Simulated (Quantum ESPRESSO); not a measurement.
**HgS: equation of state with HCTH**

Crystal: HgS.

```
Hg S
1.0
     0.00000    2.92585    2.92585
     2.92585    0.00000    2.92585
     2.92585    2.92585    0.00000
Hg S
1 1
Direct
  0.00000 0.00000 0.00000
  0.75000 0.75000 0.75000
```

Measurements of this composition are mostly on another form, of space group No. 152.

```yaml
Program: Quantum ESPRESSO 7.5
Task: equation of state
Functional: HCTH
Potentials_or_basis: PseudoDojo 0.4.1 SR PBE standard
Cutoff: 898 eV
Density_cutoff: 3592 eV
k_mesh: 8 × 8 × 8
Occupations: fermi-dirac, width 0.05 eV
Spin: no spin polarisation
```

* Equilibrium volume: 28.00 Å³/atom (rough: see the caveat)
* Bulk modulus: 42 GPa (rough)

Energy against volume, from the lowest point:
```tsv
volume (Å³/atom)	energy (meV/atom)
23.544	120.05
24.045	88.11
24.546	61.61
25.047	40.04
25.548	22.87
26.049	9.66
26.550	0.00
```

All runs of the series together: 3.1 min on 1 thread of AMD EPYC 7B13 (Zen 3) (shared host).

Caveat: the potentials were made for another functional, which shifts forces and pressure; the minimum lies near or beyond the end of the volumes run. Spin-orbit coupling is left out, which matters for the levels of Hg.
